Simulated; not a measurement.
# SnSe: the effect of target pressure

Crystal: SnSe.

```
Sn Se
1.0
     0.00000    3.01000    3.01000
     3.01000    0.00000    3.01000
     3.01000    3.01000    0.00000
Sn Se
1 1
Direct
  0.00000 0.00000 0.00000
  0.50000 0.50000 0.50000
```

Measurements of this composition are mostly on another form, of space group No. 62.

Alike in all runs:

| Item | Value |
| --- | --- |
| Program | unnamed code |
| Task | relaxation of cell and atoms |
| Functional | PBEsol |
| Potentials or basis | all-electron LAPW, scalar-relativistic |
| Basis error allowed | 0.001 eV/atom |
| k mesh | 8 × 8 × 8 |
| Occupations | fermi-dirac, width 0.05 eV |
| Spin | no spin polarisation |

Each run relaxes the cell or the atoms first.

```csv
target pressure,relaxed volume (Å³/atom)
0 GPa,?
5 GPa,24.37
10 GPa,23.00
20 GPa,21.08
30 GPa,19.69
```

Q: What does the run with target pressure 0 GPa give?

A: Relaxed volume 26.27 Å³/atom.

Worked out: In Murnaghan's law V^(-B') rises as a straight line in P. The other rows fit best with B' = 3.5, V0 = 26.17 Å³/atom and B0 = 62 GPa, which gives 26.17 Å³/atom at 0 GPa, against the run's 26.27.

Caveats: the volume moved by over 15 % (some runs).

Timing: 5 timed runs behind this (PBEsol cell relaxation; inputs of 2 atoms) took 26 to 31 s of wall time each (median 26 s), on one thread of Arm Neoverse V1. Launch command: `dft run input.yaml --threads 1 --pin off --max-ram 3072MiB --backend cpu --events-out ev --progress --plain --runs-dir out`. The hosts were shared, and the program was a development build.
